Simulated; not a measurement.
CaSi2Ni2: computed properties

Method: DFT PBEsol, scalar-relativistic, plane waves, PAW.

Plane waves to 420 eV, a k mesh through Γ of 12×12×12 on the computed 5-atom cell and Gaussian smearing (0.10 eV); no spin polarisation.

The structure is relaxed at this level of theory with its symmetry kept. Whether it is the stable form of this composition wasn't checked.

It takes space group I4/mmm (No. 139, tetragonal). The conventional cell has a = 3.937 Å, b = 3.937 Å, c = 9.600 Å, α = 90.00°, β = 90.00°, γ = 90.00°. Ca (site symmetry 4/mmm) has 8 Si at 3.05 Å and 8 Ni at 3.10 Å as nearest neighbours. Si (site symmetry 4mm) has 4 Ni at 2.28 Å and 1 Si at 2.49 Å as nearest neighbours. Ni (site symmetry -4m2) has 4 Si at 2.28 Å as nearest neighbours.

* Volume per atom: 14.88 Å³
* Formation energy from the elements' standard states (uncorrected): -0.697 eV/atom
* Kohn–Sham band gap: none (metal)
* Density of states at the Fermi level: 2.79 states/eV per cell
* Löwdin character within 0.5 eV of the Fermi level: Ni 3d 46 %, Si 3p 35 %, unprojected 12 %
* Bulk modulus: 117 GPa
* Its pressure derivative: 4.8
* Bader charges (e): Ca (1 in the cell) 1.31, Si (2 in the cell) -0.06, Ni (2 in the cell) -0.59

Spin polarisation was left out, and a magnetic state may lie lower.

A ferromagnetic start lost its moments in a first run, so spin was left out; other magnetic orders weren't tried.

Cost: 9 of the runs behind this took 0.71 s to 3.1 min of wall time each (median 2.1 min), on 1 to 4 threads of Arm Neoverse V1 (where recorded). Of these: PBEsol fixed-volume relaxation (4 runs), 1.9 to 2.2 min each on one thread; PBEsol single point, 2.8 min on one thread; PBEsol cell relaxation, 3.1 min on one thread. This isn't a like-for-like benchmark. Some hosts were shared with other jobs. The program was a development build.
